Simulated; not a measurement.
The system is ZnSe.

```
Se Zn
1.0
     4.10770    0.00000    0.00000
     0.00000    4.10770    0.00000
     0.00000    0.00000    6.07035
Se Zn
2 2
Direct
  0.50000 0.00000 0.75372
  0.00000 0.50000 0.24628
  0.50000 0.50000 0.00000
  0.00000 0.00000 0.00000
```

Measurements of this composition are mostly on another form, of space group No. 216.

Base run:

```yaml
Program: an electronic-structure code
Functional: HSE06 form with a typed share of exact exchange
Potentials_or_basis: built-in PAW
Cutoff: "420 eV (not typed: the program's choice for these potentials)"
k_mesh: 4 × 4 × 3
Occupations: fermi-dirac, width 0.05 eV
Spin: no spin polarisation
```

Its results: band gap on the k mesh 2.55 eV, direct; pressure -0.7 GPa; largest force 0.279 eV/Å.

Problem. The run is repeated on the same cell with these changes: share of exact exchange from 0.15 to 0.2. What comes out?

Solution. Band gap on the k mesh 2.75 eV, direct; pressure -0.8 GPa; largest force 0.337 eV/Å.

Caveats: odd divisions of the mesh miss points on the zone boundary, where band edges often lie, so the gap on the mesh can be too wide; the PAW data sets come from PBE, with cores solved anew for the run's functional, which leaves a small shift of forces and pressure; the thresholds are loose for stress.

A k mesh can miss the band edges.

Of two timed runs behind this (inputs of 4 atoms), the shorter took 34 s of wall time and the longer 38 s, on 2 threads of AMD EPYC 7R13 (Zen 3). Launch command: `dft run input.yaml --threads 2 --pin off --max-ram 5632MiB --backend cpu --events-out ev --progress --plain --runs-dir out`. The hosts were shared, so the times are rough. The program was a development build.
